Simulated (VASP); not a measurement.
InRh: relaxation of cell and atoms with LDA

InRh:

```
CELL_PARAMETERS angstrom
3.19600 0.00000 0.00000
0.00000 3.19600 0.00000
0.00000 0.00000 3.19600
ATOMIC_POSITIONS crystal
In 0.50000 0.50000 0.50000
Rh 0.00000 0.00000 0.00000
```

| Quantity | Value |
| --- | --- |
| Program | VASP 6.6.1 |
| Task | relaxation of cell and atoms |
| Functional | LDA |
| Potentials or basis | VASP PAW LDA potentials, release 64 (In_d, Rh_pv) |
| Cutoff | 600 eV |
| k mesh | 8 × 8 × 8 |
| Occupations | fermi-dirac, width 0.05 eV |
| Spin | no spin polarisation |
| Ladder | gaps |
| Further INCAR settings | ALGO = Normal; EDIFF = 1e-06; IBRION = 2; EDIFFG = -0.01; NSW = 40; ISIF = 3 |

```yaml
Relaxed_volume: 15.85 Å³/atom
Relaxed_cell: a = 3.165 Å, b = 3.165 Å, c = 3.165 Å, α = 90.00°, β = 90.00°, γ = 90.00°
Space_group_after_relaxing_to_0.05_Å: Pm-3m (No. 221)
Energy_gained_by_relaxing: 8.2 meV/atom
Ionic_steps: 3
Pressure_after_relaxing: -0.1 GPa
Band_gap_on_the_k_mesh: none (metal or under the smearing width)
```

The path:
| step | energy change (eV) | largest force (eV/Å) | pressure (GPa) | volume (Å³) |
| --- | --- | --- | --- | --- |
| 1 | 0.0000 | 0.0000 | -5.31 | 32.65 |
| 2 | 0.0316 | 0.0000 | 10.60 | 30.16 |
| 3 | -0.0164 | 0.0000 | -0.08 | 31.69 |

Final structure:
```cif
data_structure
_symmetry_space_group_name_H-M 'P 1'
_symmetry_Int_Tables_number 1
_cell_length_a 3.1646
_cell_length_b 3.1646
_cell_length_c 3.1646
_cell_angle_alpha 90.000
_cell_angle_beta 90.000
_cell_angle_gamma 90.000
_cell_volume 31.69
loop_
_atom_site_label
_atom_site_type_symbol
_atom_site_fract_x
_atom_site_fract_y
_atom_site_fract_z
_atom_site_occupancy
In1 In 0.50000 0.50000 0.50000 1
Rh1 Rh 0.00000 0.00000 0.00000 1
```

Levels at points of the mesh, in eV from the Fermi level:
```
           k point  band 10  band 11  band 12  band 13  band 14  band 15  band 16  band 17  band 18
(0.00, 0.00, 0.00)    -3.55    -3.55    -1.28    -1.28    -1.28     4.56     4.56     4.56    11.27
(0.50, 0.00, 0.00)    -6.42    -3.59    -2.77    -2.77    -1.42     0.02    10.32    10.98    10.98
(0.50, 0.50, 0.00)    -3.14    -2.47    -2.47    -1.86    -1.86    -0.56     3.06     3.75    10.05
(0.50, 0.50, 0.50)    -5.02    -5.02    -0.49    -0.49     0.23     4.38     4.38     4.38     5.83
```

It took 52 s on 1 thread of Intel(R) Xeon(R) Platinum 8559C (Emerald Rapids), on a shared host, peak memory 0.16 GiB.

LDA usually gives volumes a few per cent too small. Zero-point motion and thermal expansion aren't in these numbers.
